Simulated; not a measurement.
AgAu:

```
Au Ag
1.0
     1.45759    0.84154    4.73064
    -1.45759    0.84154    4.73064
     0.00000   -1.68308    4.73064
Au Ag
1 1
Direct
  0.50000 0.50000 0.50000
  0.00000 0.00000 0.00000
```

The cell comes from a database or a generator and needn't be the stable form of this composition.

- Program: an electronic-structure code
- Task: relaxation of cell and atoms
- Functional: PBE0
- Potentials or basis: built-in PAW
- Cutoff: 420 eV (not typed: the program's choice for these potentials)
- k mesh: 6 × 6 × 6
- Occupations: fermi-dirac, width 0.05 eV
- Spin: no spin polarisation

At the start: volume 17.41 Å³/atom.

Q: Where does the relaxation end?

A: It ends after 6 steps and the volume is 17.67 Å³/atom (+1.5 %); space group R-3m (No. 166, to 0.05 Å).

Step by step:
```csv
step,energy change (eV),largest force (eV/Å),volume (Å³)
1,0.0000,0.0000,34.82
2,-0.0013,0.0000,36.28
3,-0.0099,0.0000,35.54
4,-0.0105,0.0000,35.31
5,-0.0107,0.0000,35.34
6,-0.0112,0.0000,35.34
```

Final structure:
```
Au Ag
1.0
     1.47963    0.85426    4.65971
    -1.47963    0.85426    4.65971
     0.00000   -1.70852    4.65971
Au Ag
1 1
Direct
  0.50000 0.50000 0.50000
  0.00000 0.00000 0.00000
```

Caveat: the k mesh is coarse (spacing up to 0.42 Å⁻¹), so the values aren't converged, least of all with exact exchange; the plane-wave basis is chosen anew once the cell has moved, so the energies of steps on either side of that aren't comparable; the PAW data sets come from PBE, with cores solved anew for the run's functional, which leaves a small shift of forces and pressure.

A run of the PBE0 cell relaxation behind this (2 atoms in its input) took 2.6 min (wall time) on 2 threads of Arm Neoverse V1, with a peak memory of 1.4 GiB. Launch command: `dft run input.yaml --threads 2 --pin off --max-ram 5632MiB --backend cpu --events-out ev --progress --plain --runs-dir out`. The host was shared with other jobs. The program was a development build.
